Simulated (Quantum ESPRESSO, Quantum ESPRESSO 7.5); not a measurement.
# Au(111) under a row of overlayers

Which overlayers raise and which lower the work function of Au(111), and does electronegativity predict it?

Method: plane-wave DFT, PBE, GBRV ultrasoft pseudopotentials, in Quantum ESPRESSO 7.5.

**What experiment says.**

For Au (clean (111) face, which reconstructs), “Properties of real metallic surfaces: Effects of density functional semilocality and van der Waals nonlocality” (2017, arxiv:1702.08515) quotes earlier work: work function (clean (111) face, which reconstructs) 5.33 eV.

Report form: the programs' logs are mostly left out.

### 1. The structure

The cell holds 5 atoms: 5 Au. Cell: a = 2.885 Å, b = 2.885 Å, c = 25.422 Å, α = 90.0°, β = 90.0°, γ = 60.0°. It derives from Au. Vacuum lies along c.

This is the clean slab. Each overlayer is one atom a surface cell, set on the fcc site and held there by symmetry.

### 2. Relaxing the ions, clean face, with nosym = False

A first try, with the settings that serve most slabs.

clean.relax.try.in

```
&control
  prefix = 'clean.relax'
  outdir = './out'
  pseudo_dir = './pseudo'
  nstep = 40
  forc_conv_thr = 0.001
  calculation = 'relax'
/
&system
  ibrav = 0
  nat = 5
  ntyp = 1
  ecutwfc = 40
  ecutrho = 200
  occupations = 'smearing'
  smearing = 'mv'
  degauss = 0.02
/
&electrons
  conv_thr = 1e-07
  mixing_beta = 0.4
  electron_maxstep = 120
  mixing_mode = 'local-TF'
/
&ions
/
ATOMIC_SPECIES
  Au  196.9666  au_pbe_v1.uspp.F.UPF
CELL_PARAMETERS angstrom
  2.88499566724111 0.00000000000000 0.00000000000000
  1.44249783362056 2.49847953763884 0.00000000000000
  0.00000000000000 0.00000000000000 25.42235639317470
ATOMIC_POSITIONS crystal
  Au  0.666666666700 0.666666666700 0.314683653878 0 0 0
  Au  0.000000000000 0.000000000000 0.407341826939 0 0 0
  Au  0.333333333300 0.333333333300 0.500000000000 0 0 0
  Au  0.666666666700 0.666666666700 0.592658173061
  Au  0.000000000000 0.000000000000 0.685316346122
K_POINTS automatic
  12 12 1 0 0 0
```

On the command line:

```sh
OMP_NUM_THREADS=1 mpirun -n 4 pw.x -nk 4 -in clean.relax.try.in > clean.relax.try.out
```

It took 40 s on 4 MPI ranks of Arm Neoverse V1, shared host; peak memory 0.64 GiB.

This try failed: “checkallsym (1): some of the original symmetry operations not satisfied”.

The message: “checkallsym (1): some of the original symmetry operations not satisfied”. The slab starts symmetric, and holding atoms on one side alone breaks that symmetry at the first step; without symmetry the check falls away, at the price of more k points.

### 3. Relaxing the ions, clean face

The run is repeated without symmetry.

The upper layers and the overlayer are relaxed in a plain periodic cell; the small field of the images is left in for this step. Atoms flagged 0 0 0 are held.

clean.relax.in is the input of step 2 with these lines changed:

```diff
@@ -17,2 +17,3 @@
   degauss = 0.02
+  nosym = .true.
 /
```

On the command line:

```sh
OMP_NUM_THREADS=1 mpirun -n 4 pw.x -nk 4 -in clean.relax.in > clean.relax.out
```

Wall time 18 min (4 MPI ranks); peak memory 0.87 GiB; 72 min of CPU time.

Step by step:

```
step  energy less that of the first step (eV)  largest force (eV/Å)
   1                                   0.0000                0.4776
   2                                  -0.0048                0.4229
   3                                  -0.0091                0.3701
   4                                  -0.0146                0.3020
   5                                  -0.0209                0.2160
   6                                  -0.0279                0.2547
   7                                  -0.0344                0.3318
   8                                  -0.0383                0.3356
   9                                  -0.0421                0.2918
  10                                  -0.0457                0.1992
  11                                  -0.0486                0.0742
  12                                  -0.0492                0.0104
```

The atoms that moved most (Å):

```
atom     dx     dy     dz  length
 Au5  0.000  0.000  0.265   0.265
 Au4  0.000  0.000  0.105   0.105
```

The relaxed structure:

```cif
data_structure
_symmetry_space_group_name_H-M 'P 1'
_symmetry_Int_Tables_number 1
_cell_length_a 2.8850
_cell_length_b 2.8850
_cell_length_c 25.4224
_cell_angle_alpha 90.000
_cell_angle_beta 90.000
_cell_angle_gamma 60.000
_cell_volume 183.25
loop_
_atom_site_label
_atom_site_type_symbol
_atom_site_fract_x
_atom_site_fract_y
_atom_site_fract_z
_atom_site_occupancy
Au1 Au 0.66667 0.66667 0.31468 1
Au2 Au 0.00000 0.00000 0.40734 1
Au3 Au 0.33333 0.33333 0.50000 1
Au4 Au 0.66667 0.66667 0.59679 1
Au5 Au 0.00000 0.00000 0.69574 1
```

The relaxation lowers the energy by 10 meV an atom. On the free atoms the largest force ends at 0.010 eV/Å.

This step gave:

- free energy: -7821.8058 eV
- Fermi energy: 4.366 eV

### 4. SCF with pw.x, clean face

Open boundaries by another road: assume_isolated = 'esm' with bc1, the slab centred on z = 0.

clean.esm.in

```
&control
  prefix = 'clean.esm'
  outdir = './out'
  pseudo_dir = './pseudo'
  calculation = 'scf'
  tprnfor = .true.
/
&system
  ibrav = 0
  nat = 5
  ntyp = 1
  ecutwfc = 40
  ecutrho = 200
  occupations = 'smearing'
  smearing = 'mv'
  degauss = 0.02
  assume_isolated = 'esm'
  esm_bc = 'bc1'
/
&electrons
  conv_thr = 1e-07
  mixing_beta = 0.4
  electron_maxstep = 120
  mixing_mode = 'local-TF'
/
ATOMIC_SPECIES
  Au  196.9666  au_pbe_v1.uspp.F.UPF
CELL_PARAMETERS angstrom
  2.88499566724111 0.00000000000000 0.00000000000000
  1.44249783362056 2.49847953763884 0.00000000000000
  0.00000000000000 0.00000000000000 25.42235639317470
ATOMIC_POSITIONS crystal
  Au  0.666666666700 0.666666666700 -0.190527659500
  Au  0.000000000000 0.000000000000 -0.097869486500
  Au  0.333333333300 0.333333333300 -0.005211313400
  Au  0.666668893700 0.666665457800 0.091577078300
  Au  -0.000002248700 -0.000001566500 0.190527659500
K_POINTS automatic
  12 12 1 0 0 0
```

On the command line:

```sh
OMP_NUM_THREADS=1 mpirun -n 4 pw.x -nk 4 -in clean.esm.in > clean.esm.out
```

The job ended after 1.7 min (4 MPI ranks; peak memory 0.69 GiB; 6.8 min of CPU time).

Numbers from this step:

* free energy: -7821.8057 eV
* Fermi energy: -5.275 eV
* vacuum line at the lower end of the cell, over the Fermi level: 5.216 eV
* vacuum line at the upper end of the cell, over the Fermi level: 5.334 eV

The potential energy, planar mean oscillates, so the rows of the table below give means over windows of 1.24 Å about each position, cut where the curve ends. Its maxima inside the range that stand out by 2 % of the span (Å: eV): -4.9: -1.80, -3.7: 0.401, -2.5: -2.17, -1.4: 0.345, -0.1: -2.07, 1.1: 1.09, 2.4: -2.10, 3.6: 1.58, 4.9: -1.64. Its minima: -5.3: -2.46, -4.4: -2.66, -2.9: -3.02, -2.0: -2.99, -0.6: -2.92, 0.3: -2.87, 1.9: -2.85, 2.7: -2.84, 4.4: -2.43, 5.2: -2.28.

Electrostatic potential energy of an electron; zero at the Fermi level. Potential energy, planar mean against z; means over each step:

```
 z (Å)  potential energy, planar mean (eV)
-12.03                                5.22
-10.79                                5.22
 -9.55                                5.22
 -8.31                                5.21
 -7.07                                5.01
 -5.83                               0.976
 -4.59                               -2.09
 -3.35                               -1.31
 -2.11                               -2.22
 -0.87                               -1.46
  0.37                               -1.78
  1.61                               -1.22
  2.85                               -1.66
  4.09                              -0.697
  5.33                               -1.12
  6.57                                4.51
  7.81                                5.31
  9.05                                5.33
 10.29                                5.33
 11.53                                5.33
```

The vacuum levels are read from the outermost 0.7 Å of the cell on either side.

The run needed 28 iterations to bring the estimated error under 1e-07 Ry; the largest force on any atom, held or free, is 0.49 eV/Å.

Inside the slab this potential holds the local part of the pseudopotentials, which can be repulsive at the nuclei; only its value in the vacuum has a meaning of its own.

### 5. Projected density of states, clean face

projwfc.x splits the states by atom and orbital; the spilling says how much the atomic basis misses.

clean.pdos.in

```
&projwfc
  prefix = 'clean.esm'
  outdir = './out'
  filpdos = 'clean.pdos'
  Emin = -13.275
  Emax = -1.275
  DeltaE = 0.1
  ngauss = 0
  degauss = 0.01
/
```

On the command line:

```sh
OMP_NUM_THREADS=1 mpirun -n 4 projwfc.x -in clean.pdos.in > clean.pdos.out
```

It took 1.3 s on 4 MPI ranks; peak memory 0.12 GiB; 5.1 s of CPU time.

Numbers from this step:

| Quantity | Value |
| --- | --- |
| spilling of the projection | 8.00e-4 |

Projected DOS an atom over height of the atomic layer and energy from the Fermi level. Columns are the atomic layers from the bottom up.

Ten even steps from '_' (0.07 states/eV) to '@' (3.29 states/eV), each cell a mean:
```
..__..__..
..______..
__________
____..____
..______..
__________
..__..__..
==========
%%##****@@
##++==**@@
%%==**++##
**++++**%%
%%==****%%
##%%####++
++**##**++
--====++::
--====**==
--**++==..
..====--__
__::....__
__________
__________
```
Columns: height of the atomic layer (Å) from -4.84 to 4.84; rows upwards: energy from the Fermi level (eV) from -8.00 to 1.50.

The atomic orbitals miss 0.1 % of the occupied states; for empty states the projections can miss much more.

### 6. Relaxing the ions, Li overlayer

System of this step: Au(111), 5 layers, one monolayer of Li on fcc sites. The cell holds 6 atoms: 5 Au and 1 Li. Cell: a = 2.885 Å, b = 2.885 Å, c = 28.422 Å, α = 90.0°, β = 90.0°, γ = 60.0°. It derives from Au. Vacuum lies along c.

Li.relax.in

```
&control
  prefix = 'Li.relax'
  outdir = './out'
  pseudo_dir = './pseudo'
  nstep = 40
  forc_conv_thr = 0.001
  calculation = 'relax'
/
&system
  ibrav = 0
  nat = 6
  ntyp = 2
  ecutwfc = 40
  ecutrho = 200
  occupations = 'smearing'
  smearing = 'mv'
  degauss = 0.02
/
&electrons
  conv_thr = 1e-07
  mixing_beta = 0.4
  electron_maxstep = 120
  mixing_mode = 'local-TF'
/
&ions
/
ATOMIC_SPECIES
  Au  196.9666  au_pbe_v1.uspp.F.UPF
  Li  6.9400  li_pbe_v1.4.uspp.F.UPF
CELL_PARAMETERS angstrom
  2.88499566724111 0.00000000000000 0.00000000000000
  1.44249783362056 2.49847953763884 0.00000000000000
  0.00000000000000 0.00000000000000 28.42235639317470
ATOMIC_POSITIONS crystal
  Au  0.666666666700 0.666666666700 0.292023641009 0 0 0
  Au  0.000000000000 0.000000000000 0.374901677781 0 0 0
  Au  0.333333333300 0.333333333300 0.457779714553 0 0 0
  Au  0.666666666700 0.666666666700 0.540657751325
  Au  0.000000000000 0.000000000000 0.623535788096
  Li  0.333333333333 0.333333333333 0.695599437921
K_POINTS automatic
  12 12 1 0 0 0
```

On the command line:

```sh
OMP_NUM_THREADS=1 mpirun -n 4 pw.x -nk 4 -in Li.relax.in > Li.relax.out
```

It took 11 min on 4 MPI ranks; peak memory 0.82 GiB.

Step by step:

```
step  energy less that of the first step (eV)  largest force (eV/Å)
   1                                   0.0000                0.6048
   2                                  -0.0078                0.5046
   3                                  -0.0142                0.3963
   4                                  -0.0208                0.2585
   5                                  -0.0261                0.1862
   6                                  -0.0284                0.2180
   7                                  -0.0311                0.2124
   8                                  -0.0359                0.2401
   9                                  -0.0421                0.2462
  10                                  -0.0466                0.1977
  11                                  -0.0488                0.1543
  12                                  -0.0503                0.1698
  13                                  -0.0520                0.1511
  14                                  -0.0540                0.0788
  15                                  -0.0546                0.0386
  16                                  -0.0548                0.0102
```

The atoms that moved most (Å):

```
atom     dx     dy     dz  length
 Au5  0.000  0.000  0.245   0.245
 Li6  0.000  0.000  0.205   0.205
 Au4  0.000  0.000  0.089   0.089
```

Final coordinates:

```cif
data_structure
_symmetry_space_group_name_H-M 'P 1'
_symmetry_Int_Tables_number 1
_cell_length_a 2.8850
_cell_length_b 2.8850
_cell_length_c 28.4224
_cell_angle_alpha 90.000
_cell_angle_beta 90.000
_cell_angle_gamma 60.000
_cell_volume 204.87
loop_
_atom_site_label
_atom_site_type_symbol
_atom_site_fract_x
_atom_site_fract_y
_atom_site_fract_z
_atom_site_occupancy
Au1 Au 0.66667 0.66667 0.29202 1
Au2 Au 0.00000 0.00000 0.37490 1
Au3 Au 0.33333 0.33333 0.45778 1
Au4 Au 0.66667 0.66667 0.54379 1
Au5 Au 0.00000 0.00000 0.63216 1
Li6 Li 0.33333 0.33333 0.70280 1
```

The relaxation lowers the energy by 9 meV an atom. On the free atoms the largest force ends at 0.010 eV/Å.

Numbers from this step:

| Property | Result |
| --- | --- |
| free energy | -8019.2027 eV |
| Fermi energy | 4.503 eV |

### 7. Ground state, Li overlayer, with startingpot = atomic

Li.esm.try.in

```
&control
  prefix = 'Li.esm'
  outdir = './out'
  pseudo_dir = './pseudo'
  calculation = 'scf'
  tprnfor = .true.
/
&system
  ibrav = 0
  nat = 6
  ntyp = 2
  ecutwfc = 40
  ecutrho = 200
  occupations = 'smearing'
  smearing = 'mv'
  degauss = 0.02
  assume_isolated = 'esm'
  esm_bc = 'bc1'
/
&electrons
  conv_thr = 1e-07
  mixing_beta = 0.4
  electron_maxstep = 120
  mixing_mode = 'local-TF'
/
ATOMIC_SPECIES
  Au  196.9666  au_pbe_v1.uspp.F.UPF
  Li  6.9400  li_pbe_v1.4.uspp.F.UPF
CELL_PARAMETERS angstrom
  2.88499566724111 0.00000000000000 0.00000000000000
  1.44249783362056 2.49847953763884 0.00000000000000
  0.00000000000000 0.00000000000000 28.42235639317470
ATOMIC_POSITIONS crystal
  Au  0.666666666700 0.666666666700 -0.205385742600
  Au  0.000000000000 0.000000000000 -0.122507705800
  Au  0.333333333300 0.333333333300 -0.039629669000
  Au  0.666666666700 0.666666666700 0.046379054800
  Au  0.000000000000 0.000000000000 0.134748036700
  Li  0.333333333300 0.333333333300 0.205385742600
K_POINTS automatic
  12 12 1 0 0 0
```

On the command line:

```sh
OMP_NUM_THREADS=1 mpirun -n 4 pw.x -nk 4 -in Li.esm.try.in > Li.esm.try.out
```

Run time: 3 min. Hardware: 4 MPI ranks; peak memory 0.49 GiB.

This try failed: “exit 1”.

The message is a late symptom: the SCF loop had diverged, with an estimated accuracy of 1.37e+04 Ry in its last cycle.

### 8. SCF with pw.x, Li overlayer

A plain periodic run, loosely converged, makes a sound starting density. Its levels are not used.

Li.esm.pre.in is the input of step 7 with these lines changed:

```diff
@@ -1,3 +1,3 @@
 &control
-  prefix = 'Li.esm'
+  prefix = 'Li.esm.pre'
   outdir = './out'
@@ -16,7 +16,5 @@
   degauss = 0.02
-  assume_isolated = 'esm'
-  esm_bc = 'bc1'
 /
 &electrons
-  conv_thr = 1e-07
+  conv_thr = 1e-05
   mixing_beta = 0.4
```

On the command line:

```sh
OMP_NUM_THREADS=1 mpirun -n 4 pw.x -nk 4 -in Li.esm.pre.in > Li.esm.pre.out
```

Wall time 98 s (4 MPI ranks); peak memory 0.81 GiB; 6.5 min of CPU time.

This step gave:

```
free energy  : -8019.2028 eV
Fermi energy : 4.496 eV
```

### 9. SCF with pw.x, Li overlayer

The run with open boundaries is repeated, now from the density of the periodic run.

Li.esm.in is the input of step 8 with these lines changed:

```diff
@@ -1,3 +1,3 @@
 &control
-  prefix = 'Li.esm.pre'
+  prefix = 'Li.esm'
   outdir = './out'
@@ -16,5 +16,7 @@
   degauss = 0.02
+  assume_isolated = 'esm'
+  esm_bc = 'bc1'
 /
 &electrons
-  conv_thr = 1e-05
+  conv_thr = 1e-07
   mixing_beta = 0.4
@@ -22,2 +24,3 @@
   mixing_mode = 'local-TF'
+  startingpot = 'file'
 /
```

On the command line:

```sh
cp -r out/Li.esm.pre.save out/Li.esm.save
OMP_NUM_THREADS=1 mpirun -n 4 pw.x -nk 4 -in Li.esm.in > Li.esm.out
```

It took 2 min on 4 MPI ranks; peak memory 0.81 GiB.

Read from the output:

| Property | Result |
| --- | --- |
| free energy | -8019.1996 eV |
| Fermi energy | -4.360 eV |
| vacuum line at the lower end of the cell, over the Fermi level | 5.090 eV |
| vacuum line at the upper end of the cell, over the Fermi level | 3.630 eV |

The potential energy, planar mean oscillates, so the rows of the table below give means over windows of 1.17 Å about each position, cut where the curve ends. Its maxima inside the range that stand out by 2 % of the span (Å: eV): -5.8: -1.97, -4.7: 0.342, -3.5: -2.22, -2.3: 0.265, -1.2: -2.17, 0.1: 0.912, 1.3: -2.10, 2.6: 1.20, 3.9: -2.14, 5.0: 0.0677. Its minima: -6.2: -2.64, -5.4: -2.82, -4.0: -3.05, -3.0: -3.06, -1.5: -2.99, -0.7: -2.99, 0.9: -2.89, 1.8: -2.91, 3.4: -3.01, 4.3: -2.95, 6.0: -3.65.

Electrostatic potential energy of an electron; zero at the Fermi level. Potential energy, planar mean against z; means over each step:

z (Å), potential energy, planar mean (eV) and a bar from the least value:
```
   -13.57       5.09 ##############################
   -12.40       5.09 ##############################
   -11.23       5.09 ##############################
   -10.06       5.09 ##############################
    -8.89       5.07 ##############################
    -7.72       4.56 ############################
    -6.55      -0.67 #######
    -5.38      -1.95 ##
    -4.21      -1.63 ####
    -3.04      -2.20 #
    -1.87      -1.57 ####
    -0.70      -2.12 ##
     0.47      -1.05 ######
     1.64      -2.24 #
     2.81      -0.56 ########
     3.98      -2.57 
     5.15      -1.30 #####
     6.32      -1.81 ###
     7.49       2.50 ####################
     8.66       3.48 ########################
     9.83       3.61 ########################
    11.00       3.63 ########################
    12.17       3.63 ########################
    13.34       3.63 ########################
```

The covered face stands at 3.63 eV against 5.33 eV when clean.

Inside the slab this potential holds the local part of the pseudopotentials, which can be repulsive at the nuclei; only its value in the vacuum has a meaning of its own.

### 10. Projected density of states, Li overlayer

Li.pdos.in

```
&projwfc
  prefix = 'Li.esm'
  outdir = './out'
  filpdos = 'Li.pdos'
  Emin = -12.36
  Emax = -0.36
  DeltaE = 0.1
  ngauss = 0
  degauss = 0.01
/
```

On the command line:

```sh
OMP_NUM_THREADS=1 mpirun -n 4 projwfc.x -in Li.pdos.in > Li.pdos.out
```

Run time: 1.5 s. Hardware: 4 MPI ranks; peak memory 0.13 GiB.

Projected DOS an atom over height of the atomic layer and energy from the Fermi level. Columns are the atomic layers from the bottom up.

Values in states/eV, 22 rows by 6 columns, each cell a mean:
```
0.42 0.35 0.39 0.33 0.37 0.66
0.19 0.13 0.14 0.19 0.22 0.46
0.49 0.29 0.28 0.36 0.23 0.55
0.40 0.41 0.39 0.37 0.47 0.51
0.16 0.13 0.17 0.23 0.26 0.29
0.47 0.25 0.30 0.30 0.25 0.25
0.36 0.37 0.42 0.40 0.43 0.12
1.16 1.25 1.15 0.88 0.44 0.08
2.72 2.73 2.56 2.15 1.12 0.09
2.49 1.81 1.66 2.36 1.59 0.10
2.82 1.54 1.69 2.68 2.14 0.11
2.13 1.50 2.04 1.82 2.63 0.11
2.85 1.68 1.75 2.09 2.78 0.11
2.74 2.80 2.97 2.44 2.80 0.13
1.66 2.13 2.18 2.10 3.06 0.15
1.55 1.76 2.02 1.87 2.51 0.10
1.07 1.53 1.28 1.68 1.58 0.05
1.46 2.21 1.75 1.71 1.54 0.06
0.77 1.83 1.65 1.34 1.20 0.08
0.35 0.87 0.79 0.51 0.31 0.04
0.20 0.37 0.35 0.30 0.23 0.05
0.09 0.17 0.16 0.14 0.11 0.03
```
Columns: height of the atomic layer (Å) from -5.84 to 5.84 (not evenly spaced); rows upwards: energy from the Fermi level (eV) from -8.00 to 1.40.

The atomic orbitals miss 0.1 % of the occupied states; for empty states the projections can miss much more.

[end of part 1 of 3]

[Logs are printed without paths, hosts, clocks, repeated set-up lines and the standing remarks that a program may print on its own settings, such as how far it seeks lower states.]

[Hosts, paths, dates, database ids (printed as entryN), source tags and the programs' standing remarks are cut or masked in the printed files.]

[Maps of the electrostatic potential energy from the unnamed code leave out the sawtooth potential of an applied field or a dipole correction, so their vacuum need not be flat; planar profiles and work functions include it.]
